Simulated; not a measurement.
## K$_{2}$S: frozen-core PAW against all-electron methods

```xyz
3
Lattice="0.0000 3.6216 3.6955 3.6216 0.0000 3.6955 3.6216 3.6216 0.0000" Properties=species:S:1:pos:R:3 pbc="T T T"
K     1.8108    1.8108    1.8478
K     5.4324    5.4324    5.5433
S     0.0000    0.0000    0.0000
```

Atoms are numbered in the order listed.

The conventional cell has a = 5.122 Å, b = 5.122 Å, c = 7.391 Å, α = 90.00°, β = 90.00°, γ = 90.00°. Around K (atom 1) lie 4 S at 3.16 Å and 4 K at 3.62 Å. S (atom 3) has 8 K at 3.16 Å as nearest neighbours.

The cell is COD entry 1011375, as deposited and not checked against the literature; nothing was relaxed. The listed cell was then made from it by scaling, straining or moving an atom.

Levels of theory: DFT, PBEsol, PAW with the program's default frozen-core files, scalar-relativistic; DFT, PBEsol, all-electron PAW with datasets made for the crystal, scalar-relativistic; DFT, PBEsol, all-electron LAPW, scalar-relativistic.

For PAW: a Γ-centred 7×7×7 k mesh, Fermi–Dirac smearing of 0.01 eV, cutoff 420 eV, no spin polarisation; the PAW files were made with PBE, and the program remakes their frozen cores for this functional. The crystal-made all-electron datasets (AE datasets) take a cutoff of 220 eV at this cell. LAPW targets a basis error of 0.5 meV/atom. The runs share mesh, smearing and spin set-up. Plane-wave (PAW) pressures include the program's estimate of the Pulay term.

Stress and pressure are positive in compression.

The change that made this cell: equal xx and yy strain of -2 %.

```csv
quantity,PAW,AE datasets,LAPW
pressure (GPa),0.38,0.37,0.38
stress xx (GPa),0.54,0.54,0.54
stress zz (GPa),0.05,0.05,0.05
band gap (eV),2.379,2.379,2.372
largest principal field gradient Vzz at K1 (10²¹ V/m²),-0.29,-0.29,–
largest principal field gradient Vzz at S3 (10²¹ V/m²),0.06,0.06,–
```

Cost: 3 timed runs behind this (inputs of 3 atoms) took 5.8 to 14 s of wall time each, on one thread of Arm Neoverse V1. Launch command: `dft run input.yaml --threads 1 --pin off --max-ram 4096MiB --backend cpu --events-out ev --progress --plain --runs-dir out`. The hosts were shared, so the times are rough. The program was a development build.
